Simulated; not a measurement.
Relaxed sheet of P, cell area A = 14.632 Å²:

```yaml
crystal:
  lattice:
    - [3.29619, 0.00000, 0.00000]
    - [0.00000, 4.43916, 0.00000]
    - [0.00000, 0.00000, 30.33671]
  periodic: [true, true, false]
  atoms:
    - { symbol: P, position: [0.50000, 0.91750, 0.46501] }
    - { symbol: P, position: [0.00000, 0.58250, 0.46501] }
    - { symbol: P, position: [0.50000, 0.08250, 0.53499] }
    - { symbol: P, position: [0.00000, 0.41750, 0.53499] }
```

The calculation used DFT PBE+D3(BJ), scalar-relativistic, plane waves, PAW. Plane waves to 420 eV, a k mesh through Γ of 10×8×1 on the computed 4-atom cell and Gaussian smearing (0.02 eV); no spin polarisation. The sheet is isolated along c (Coulomb cut-off).

Under biaxial strain, atoms relaxed, stress positive in compression; ΔE is the free energy at this smearing, of which the stress is the derivative:

```csv
strain (%),σxx (N/m),σyy (N/m),ΔE (meV/cell),thickness (Å)
-2,2.839,1.110,34.15,2.139
+2,-2.371,-0.859,31.06,2.107
```

(1) Which in-plane elastic constants follow from the stresses?

(2) Do the energies agree?

(3) The unstrained thickness between the outer atoms is 2.123 Å. How does it respond?

Answers

(1) With εxx = εyy = ε the tension along x is (C11 + C12)ε. The central difference gives C11 + C12 = (2.839 − (-2.371))/0.04 = 130.2 N/m and C22 + C12 = 49.2 N/m. The layer modulus for a change of area, (C11 + C22 + 2C12)/4, is 44.9 N/m.

(2) The second difference [ΔE(−ε) + ΔE(+ε)]/(A·ε²) = (34.15 + 31.06) meV/(14.632 Å² × 0.0004) × 16.02 N/m per eV/Å² = 178.5 N/m should equal C11 + C22 + 2C12 = 179.5 N/m; they differ by 0.5 %, so the two routes agree. The stress in compression and in tension differ in size because of the third-order constants.

(3) d ln t/dε = (2.107 − 2.139)/(2.123 × 0.04) = -0.38: the sheet thins as it is stretched, as its bonds turn towards the plane.

The sheet is strongly anisotropic. C12 enters both stress sums, so the gap between 130.2 and 49.2 N/m is purely C11 − C22, and the zigzag axis x is much the stiffer one. This follows from the puckered network of threefold-bonded phosphorus, in which each atom keeps a lone pair. Strain along x has to stretch the P–P bonds of the zigzag chains or open the angles within them. Along the armchair axis y, the ridges can unfold like a hinge, mostly by changing bond angles and tilting the bonds that join the two half-layers, which costs far less than stretching bonds. The same tilting links the in-plane strain to the thickness. Because y is so compliant, its equilibrium length is probably also the structural parameter most sensitive to the functional and the dispersion term. As both axes are strained together, the value of -0.38 is not a Poisson ratio, and it leaves open whether the sheet would thin or thicken when pulled along one axis alone.

Wall times with 4 atoms in the input, where recorded: PBE+D3(BJ) relaxation (5 runs), 58 to 73 s each; PBE+D3(BJ) cell relaxation (2 runs), 76 s to 1.7 min each. They ran on one thread of various Intel Xeon processors. Launch command: `dft run input.yaml --threads 1 --pin off --max-ram 2560MiB --backend cpu --events-out ev --progress --plain --runs-dir out`. The times give a sense of scale, and aren't a controlled comparison. The hosts were shared, so the times are rough. The program was a development build.
